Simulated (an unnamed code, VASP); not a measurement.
# Two plane-wave programs on EuO

File INCAR:

```
SYSTEM = EuO
ALGO     = Normal         ! electronic algorithm
EDIFF    = 1E-7           ! SCF threshold, eV
ENCUT    = 520            ! plane-wave cutoff, eV
GGA      = PE             ! functional
ISIF     = 2              ! what is computed and relaxed
ISMEAR   = -1             ! smearing method
ISPIN    = 2              ! spin polarisation
LASPH    = .True.         ! aspherical terms in the spheres
LCHARG   = .False.        ! write CHGCAR
LMAXMIX  = 6              ! l up to which the mixer works
LORBIT   = 11             ! projections on sites
LREAL    = .False.        ! projectors in reciprocal space
LWAVE    = .False.        ! write WAVECAR
MAGMOM   = 7 0            ! initial moments
NBANDS   = 22             ! bands
NELM     = 150            ! most SCF steps
PREC     = Accurate       ! precision mode
SIGMA    = 0.05           ! smearing width, eV
```

KPOINTS

```
k-points
0
Gamma
  9 9 9
  0 0 0
```

Contents of POSCAR:

```
EuO
1.0
    0.0000000000      2.5371896578      2.5371896578
    2.5371896578      0.0000000000      2.5371896578
    2.5371896578      2.5371896578      0.0000000000
Eu O
1 1
Direct
    0.0000000000      0.0000000000      0.0000000000
    0.5000000000      0.5000000000      0.5000000000
```

Contents of input.yaml:

```yaml
crystal:
  lattice:
    - [0.0, 2.5371896578, 2.5371896578]
    - [2.5371896578, 0.0, 2.5371896578]
    - [2.5371896578, 2.5371896578, 0.0]
  atoms:
    - { symbol: Eu, position: [0.0, 0.0, 0.0], spin: 7.0 }
    - { symbol: O, position: [0.5, 0.5, 0.5] }
hamiltonian:
  xc: pbe
  pseudopotentials: { kind: paw }
magnetization:
  spin_polarized: true
kpoints:
  mp_grid: { grid: [9, 9, 9] }
scf:
  occupations: { method: fermi_dirac, width: 0.05 }
output:
  forces: true
  stress: true
  eigenvalues: true
  write_density: true
  write_potential: true
  elf: true
  volumetric_format: npy
```

Change from the starting cell: volume scaled by 0.96.

Alike in both runs: task single point; functional PBE; k mesh 9 × 9 × 9; occupations fermi-dirac, width 0.05 eV; collinear spin, ferromagnetic start.

```csv
,VASP,unnamed code
version,VASP 6.6.1,unnamed code
potentials or method,"VASP PAW PBE potentials, release 64 (Eu, O)",unnamed-code PAW
plane-wave cutoff (eV),520,420
valence electrons in the cell,23,23
```

VASP gave:

| Property | Result |
| --- | --- |
| gap on the k mesh at the Fermi level (eV) | none |
| pressure (GPa) | -1.0 |
| net moment per atom (μB) | 3.48 |
| size of the moment on the site where the two differ most (μB) | 0.10 |

Estimate the unnamed code's values.

gap on the k mesh at the Fermi level (eV): none; pressure (GPa): -0.7; net moment per atom (μB): 3.48; size of the moment on the site where the two differ most (μB): 0.08.

Site moments also hang on the region over which each program counts them. A gap of «none» marks a metal or a gap that the smearing closes. With one functional, cell and mesh, what is left measures potentials, basis and numerics.

Caveats: spin-orbit coupling is left out, which moves the levels of the heavy elements; a cell with one magnetic atom can't hold antiferromagnetic order, which such compounds often take; without U or exact exchange the f levels are misplaced, which can close gaps and shift moments and volumes; the pressure holds a Pulay correction of +0.4 GPa for the finite cutoff (unnamed code). The state reached can hang on the start; a lower one may exist.

Run times:

- unnamed code: 4.7 s of wall time on 1 thread of an Intel Xeon at 2.3 GHz, started by `dft run input.yaml --threads 1 --pin off --max-ram 3584MiB --backend cpu --events-out ev --progress --plain --runs-dir out`.

Each run was timed once on a host shared with other jobs, which can slow it. A run may also have computed things that aren't shown. The unnamed code was a development build.
